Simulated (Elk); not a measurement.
**HoPd: Kohn–Sham core eigenvalues**

```yaml
crystal:
  lattice:
    - [3.46900, 0.00000, 0.00000]
    - [0.00000, 3.46900, 0.00000]
    - [0.00000, 0.00000, 3.46900]
  atoms:
    - { symbol: Ho, position: [0.00000, 0.00000, 0.00000] }
    - { symbol: Pd, position: [0.50000, 0.50000, 0.50000] }
```

Atom numbers follow the list: Ho1, Pd2.

The geometry is COD entry 1538954, unchecked; take it as a test cell.

Semilocal functionals without a Hubbard term describe localised f shells poorly; where the shell is localised, the real material differs.

Runs of this kind can end on a higher state of the open shell or of the magnetic order, so this needn't be the ground state of the method.

All numbers below come from DFT, PBE, all-electron APW+lo, Dirac cores, scalar-relativistic bands (Elk 11.2.3 with local patches).

Sampling and basis: a Γ-centred 10×10×10 k mesh, Fermi–Dirac smearing of 0.0544 eV, R·Kmax = 8 on the mean sphere radius, lmax = 10, spin-polarised from start moments Ho1 up, ending with a cell moment of 3.51 μB; no run of a second program bears this one out, and levels, gaps and moments can depend on Elk's basis and start.

Levels are Kohn–Sham eigenvalues in eV below the Fermi level. Cores are solved by the Dirac equation on point nuclei, without Breit or QED terms; the bands are scalar-relativistic. These are initial-state values: measured binding energies are usually larger (except deep s levels of the heaviest atoms), while splittings and shifts carry over better.

Pd2 (sphere radius 2.52 bohr, 44.95 e inside): 1s 24152.8, 2s 3525.4, 2p1/2 3269.9, 2p3/2 3110.5, 3s 635.31, 3p1/2 534.50, 3p3/2 506.71, 3d3/2 328.29, 3d5/2 322.75

(1) List the core levels of Ho1.

(2) What are the spin–orbit splittings of the core shells of Ho1?

Answers

(1) 1s 55435.7, 2s 9266.1, 2p1/2 8818.4, 2p3/2 7961.4, 3s 2068.8, 3p1/2 1873.04, 3p3/2 1694.05, 3d3/2 1358.86, 3d5/2 1319.76, 4s 407.51, 4p1/2 329.80, 4p3/2 289.58, 4d3/2 161.71, 4d5/2 154.40.

(2) 2p 857.0 eV, 3p 179.0 eV, 3d 39.1 eV, 4p 40.2 eV, 4d 7.3 eV.

The Elk run behind this (2 atoms in its input) took 4.7 min of wall time on one thread of Arm Neoverse V1. The command was `OMP_NUM_THREADS=1 elk`. The host was shared, so the time is rough.
